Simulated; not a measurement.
## Carriers in GaSb (F-43m)

```xyz
2
Lattice="0.0000 3.0663 3.0663 3.0663 0.0000 3.0663 3.0663 3.0663 0.0000" Properties=species:S:1:pos:R:3 pbc="T T T"
Ga    0.0000    0.0000    0.0000
Sb    4.5994    4.5994    4.5994
```

Unless marked otherwise, the numbers come from r²SCAN, all-electron LAPW, scalar-relativistic. k mesh 8×8×8, fixed occupations, basis error target 1 meV/atom. The cell was relaxed by PAW under this functional.

Extrema are searched on a 12×12×12 mesh and refined by Newton steps; masses come from band slopes 0.005 Å⁻¹ away, 1/m* = (1/ħ²) d²E/dk², negative for holes (the finite step makes the lightest masses up to about 3 % heavy). k is in units of the reciprocal vectors.

Problem. Where are the band edges, and is the gap direct?

Solution. The valence maximum lies at Gamma (0.000, 0.000, 0.000) and the conduction minimum at Gamma (0.000, 0.000, 0.000), so the generalised Kohn-Sham gap of 0.421 eV is direct. A further conduction extremum at L (0.000, 0.000, -0.500) lies 0.265 eV from the edge (4 equivalent points). A further conduction extremum at (0.000, 0.413, 0.413) lies 0.678 eV from the edge (6 equivalent points).

Problem. What are the electron masses at the edge?

Solution. The principal masses are 0.0231, 0.0231, 0.0231 mₑ. One valley has a density-of-states mass (m₁m₂m₃)^(1/3) = 0.0231; the direction-averaged conductivity mass 3/Σ(1/mᵢ) is 0.0231 mₑ.

Problem. Several bands lie at or near the hole edge, or its surface isn't an ellipsoid. What are the masses by direction?

Solution. 

```tsv
direction	branch from the edge	its level at the point (eV from the edge)	m*/mₑ
100	1	0.000	-0.261
100	2	0.000	-0.261
100	3	0.000	-0.0227
110	1	0.000	-1.79
110	2	0.000	-0.261
110	3	0.000	-0.0211
111	1	0.000	-0.606
111	2	0.000	-0.606
111	3	0.000	-0.0207
11-2	1	0.000	-0.625
11-2	2	0.000	-0.365
11-2	3	0.000	-0.0211
```

Problem. Along the Cartesian direction 11-2 the conduction slope is 1.65 eV·Å one step out. What is it four steps out, and what does that say?

Solution. 5.126 eV·Å, 3.106 times the first; a parabola would give 4, so the band flattens (non-parabolic).

Problem. What gap does PAW give in the same cell?

Solution. 0.411 eV, -10 meV from the LAPW value.

Problem. Cells strained by ±0.5 % (all lengths, zz alone, equal engineering shears γ in yz, zx, xy; ions relaxed) give deformation potentials. How do the edge levels move, in eV per unit strain against the centre of the top valence set?

Solution. 

| point | k | side | bands | level (eV) | d/dlnV | d/dε_zz | d/dγ | split/ε_zz | split/γ |
| --- | --- | --- | --- | --- | --- | --- | --- | --- | --- |
| Gamma | 0.00 0.00 0.00 | valence | 3 | 0.000 | 0.00 | 0.00 | 0.00* | 6.10 | 11.58 |
| Gamma | 0.00 0.00 0.00 | conduction | 1 | 0.421 | -7.56 | -7.56 | -0.04* | – | – |
| L | 0.00 -0.50 0.00 | valence | 2 | -1.199 | 1.67 | 1.67 | -2.36 | 7.87 | 5.64 |
| L | 0.00 -0.50 0.00 | conduction | 1 | 0.686 | -2.33 | -2.33 | -4.77 | – | – |
| L | -0.50 -0.50 -0.50 | valence | 2 | -1.199 | 1.67 | 1.67 | 7.03 | 7.87 | 0.00 |
| L | -0.50 -0.50 -0.50 | conduction | 1 | 0.686 | -2.33 | -2.33 | 14.28 | – | – |
| general | 0.00 0.41 0.41 | valence | 2 | -2.546 | 3.48 | 1.48 | -0.01 | 1.13 | 10.54 |
| general | 0.00 0.41 0.41 | conduction | 1 | 1.099 | 1.22 | -1.66 | -0.01 | – | – |
| general | 0.41 0.41 0.00 | valence | 2 | -2.546 | 3.48 | 7.46 | -0.01 | 0.00 | 10.54 |
| general | 0.41 0.41 0.00 | conduction | 1 | 1.099 | 1.22 | 6.97 | -0.01 | – | – |
| X | 0.50 0.50 0.00 | valence | 2 | -2.665 | 3.61 | 7.71 | -0.01* | 0.00 | 10.61 |
| X | 0.50 0.50 0.00 | conduction | 1 | 1.142 | 0.97 | 6.36 | -0.01* | – | – |
| X | 0.50 0.00 0.50 | valence | 2 | -2.665 | 3.61 | 1.56 | -0.01* | 0.90 | 10.61 |
| X | 0.50 0.00 0.50 | conduction | 1 | 1.142 | 0.97 | -1.73 | -0.01* | – | – |

For the triplet at Γ the single level moves against the pair by 3bε_zz and by 3√3 d (γ/2), so b = -2.03 eV and d = -4.46 eV.

Sets with another level within 0.15 eV are left out, since it mixes in under strain; the reference set stays in any case. Entries marked * vanish by symmetry to first order; what they show is the residue of the finite step. These cells use a basis error target of 0.5 meV/atom.

Known limits: no spin-orbit coupling on heavy atoms; semilocal gaps are low, and what follows the gap (onsets, screening, light masses) shifts with it; without spin-orbit coupling, bands that meet at the valence top are not the light and heavy holes of experiment; the frozen-core PAW files of the compared runs were fitted under PBE, their cores solved anew for this functional.

Run times: 12 timed runs behind this (inputs of 2 atoms) took 21 s to 3.1 min of wall time each (median 49 s), on one thread of Arm Neoverse V2. For example: r2SCAN band structure, 94 s. Launch command: `dft run input.yaml --threads 1 --pin off --max-ram 3072MiB --backend cpu --events-out ev --progress --plain --runs-dir out`. The hosts were shared, and the program was a development build.
